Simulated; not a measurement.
Runs of the program on Sn. The structure is cubic, space group Fd-3m (No. 227). Conventional cell: a = 6.467 Å, b = 6.467 Å, c = 6.467 Å, α = 90.00°, β = 90.00°, γ = 90.00°. Sn (site symmetry -43m) has 4 Sn at 2.80 Å as nearest neighbours. This isn't the form of Sn at room conditions, which is tetragonal (white tin).

```csv
task,level,spin,cell,k mesh,cutoff (eV),smearing,points for each segment of the path,gap on the mesh (eV),pressure (GPa),relaxed volume (Å³/atom)
relaxation of cell and atoms,RPBE+D4,off,relaxed,7 × 7 × 7,420,fermi-dirac 0.05 eV,-,-,0.0,35.32
relaxation of cell and atoms,BLYP,off,relaxed,7 × 7 × 7,420,fermi-dirac 0.05 eV,-,-,0.0,(b)
relaxation of cell and atoms,revPBE,off,relaxed,7 × 7 × 7,420,fermi-dirac 0.05 eV,-,none,0.0,(a)
band structure,r2SCAN,"SOC, no magnetisation",as given,5 × 5 × 5,500,fermi-dirac 0.05 eV,14,none,2.4,-
electron localisation function,LDA,off,as given,7 × 7 × 7,420,methfessel-paxton 0.1 eV,-,none,0.1,-
```

Alike in all rows: potentials or basis built-in PAW.

**Question.** Fill in the values left out.

**Answer.** (a) 37.81; (b) 39.62.

Caveats: the PAW data sets come from PBE, with cores solved anew for the run's functional, which leaves a small shift of forces and pressure; the plane-wave basis is chosen anew once the cell has moved, so the energies of steps on either side of that aren't comparable (some runs); the volume moved by over 15 % (some runs); the volume moved by +17 % from the deposited cell, more than functionals usually miss (some runs); the volume moved by +12 % from the deposited cell, more than functionals usually miss (some runs).

A k mesh can miss the band edges, and rows without SOC leave out spin-orbit coupling on Sn.

A gap of «none» marks a metal or a gap under the smearing width.

Runs at the PBE level aren't shown here.

Cost: 5 timed runs behind this (inputs of 2 atoms) needed 3.6 to 91 s of wall time each (median 11 s), on 2 threads of Intel Xeon at 2.5 GHz (Skylake/Cascade Lake). Among them: RPBE+D4 cell relaxation, 8 s; revPBE cell relaxation, 11 s; BLYP cell relaxation, 11 s; r2SCAN band structure with spin-orbit coupling, 91 s. Launch command: `dft run input.yaml --threads 2 --pin off --max-ram 5632MiB --backend cpu --events-out ev --progress --plain --runs-dir out`. This isn't a like-for-like benchmark. The hosts were shared, so the times are rough. The program was a development build.
